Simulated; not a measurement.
# TiH2: a stretch of c alone

One table from this session's results is given with a row withheld; the runs are named, their logs left out.

Computed with an electronic-structure code (DFT PBEsol, scalar-relativistic, plane waves, PAW, unless a step's input says otherwise).

2 further runs of the same task are left out: 2 set aside as unsound or not needed.

### Starting point

The structure is tetragonal, space group I4/mmm (No. 139). The conventional cell has a = 3.176 Å, b = 3.176 Å, c = 4.140 Å, α = 90.00°, β = 90.00°, γ = 90.00°. Ti (site symmetry 4/mmm) is surrounded by 8 H at 1.90 Å. H (site symmetry -4m2) has 4 Ti at 1.90 Å as nearest neighbours.

As a file:

```cif
data_structure
_symmetry_space_group_name_H-M 'I4/mmm'
_symmetry_Int_Tables_number 139
_cell_length_a 3.1762
_cell_length_b 3.1762
_cell_length_c 4.1395
_cell_angle_alpha 90.000
_cell_angle_beta 90.000
_cell_angle_gamma 90.000
_cell_volume 41.76
loop_
_atom_site_label
_atom_site_type_symbol
_atom_site_symmetry_multiplicity
_atom_site_Wyckoff_symbol
_atom_site_fract_x
_atom_site_fract_y
_atom_site_fract_z
_atom_site_occupancy
Ti1 Ti 2 a 0.00000 0.00000 0.00000 1
H1 H 4 d 0.00000 0.50000 0.75000 1
```

It goes back to an entry of the Materials Project, which need not be the stable form.

The unstrained cell comes from an earlier run at this level (6 atoms, E(σ→0) -5013.8274 eV, gap none (metal)).

The first run:

File input.yaml:

```yaml
crystal:
  lattice:
    - [3.1762189034, 0.0, 0.0]
    - [0.0, 3.1762189034, 0.0]
    - [0.0, 0.0, 4.0774284301]
  atoms:
    - { symbol: Ti, position: [0.0, 0.0, 0.0] }
    - { symbol: Ti, position: [0.5, 0.5, 0.5] }
    - { symbol: H, position: [0.5, 0.0, 0.25] }
    - { symbol: H, position: [0.0, 0.5, 0.25] }
    - { symbol: H, position: [0.0, 0.5, 0.75] }
    - { symbol: H, position: [0.5, 0.0, 0.75] }
basis:
  ecutwfc: 420
kpoints:
  mp_grid: { grid: [12, 12, 8] }
hamiltonian:
  xc: pbesol
scf:
  occupations: { method: gaussian, width: 0.1 }
output:
  forces: true
  stress: true
  eigenvalues: true
```

Steps of the session up to this table: Strain -1.5 %; The cell strained by +1.5 %; The cell strained by -3.0 %; Strain +3.0 %; The cell strained by -4.5 %; At +4.5 %.

One of the session's tables, all rows but one given; the rest of the session is left out.

Lengths are those of the vectors of the cell that was run; stresses in GPa:

| strain (%) | ΔE (meV/atom) | c (Å) |
| --- | --- | --- |
| -4.5 | 7.4 | 3.953 |
| -3.0 | 2.9 | 4.015 |
| -1.5 | 0.6 | 4.077 |
| +0.0 | 0.0 | 4.140 |
| +1.5 | ? | ? |
| +3.0 | 3.4 | 4.264 |
| +4.5 | 7.2 | 4.326 |

Estimate the missing values for strain (%) = +1.5.

Worked estimate for «ΔE (meV/atom)». A straight line through the neighbours (0.0, 0.0) and (3.0, 3.4) gives 0.0 + (3.4 − 0.0) × (1.5 − 0.0) / (3.0 − 0.0) = 1.7; a parabola fitted to 4 rows on both sides gives 1.0.

As computed: ΔE (meV/atom): 1.0; c (Å): 4.202. In «ΔE (meV/atom)» the line misses by +0.7 and the parabola by 0.0.

ΔE is over the unstrained cell. Stress in GPa, positive in compression, on the Cartesian axes of the input. 

Wall-clock times: PBEsol single point (7 runs, 6 atoms), 4.3 to 4.6 s each; PBEsol cell relaxation (3 atoms), 42 s. They ran on one thread (processor not recorded). This isn't a like-for-like benchmark. The program was a development build.
